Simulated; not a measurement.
Here is a calculation.

Contents of input.yaml:

```yaml
crystal:
  lattice:
    - [0.0, 2.8405, 2.8405]
    - [2.8405, 0.0, 2.8405]
    - [2.8405, 2.8405, 0.0]
  atoms:
    - { symbol: Sn, position: [0.0, 0.0, 0.0] }
    - { symbol: As, position: [0.5, 0.5, 0.5] }
hamiltonian:
  xc: pbe
  pseudopotentials: { kind: paw }
kpoints:
  mp_grid: { grid: [8, 8, 8] }
scf:
  occupations: { method: gaussian, width: 0.024 }
output:
  forces: true
  stress: true
  eigenvalues: true
```

Potentials or basis: built-in PAW.

The run is started by

```sh
$ dft run input.yaml --threads 2 --pin off --max-ram 5632MiB --backend cpu --events-out ev --progress --plain --runs-dir out
```

**Question.** What does it give for the band gap on the k mesh?

**Answer.** None (metal or under the smearing width).

**Question.** What does it give for the pressure?

**Answer.** 4.9 GPa.

The PBE single point behind this (2 atoms in its input) took 0.71 s (wall time) on 2 threads of Arm Neoverse V2, with a peak memory of 0.32 GiB. The host was shared, so the time is rough. The program was a development build.
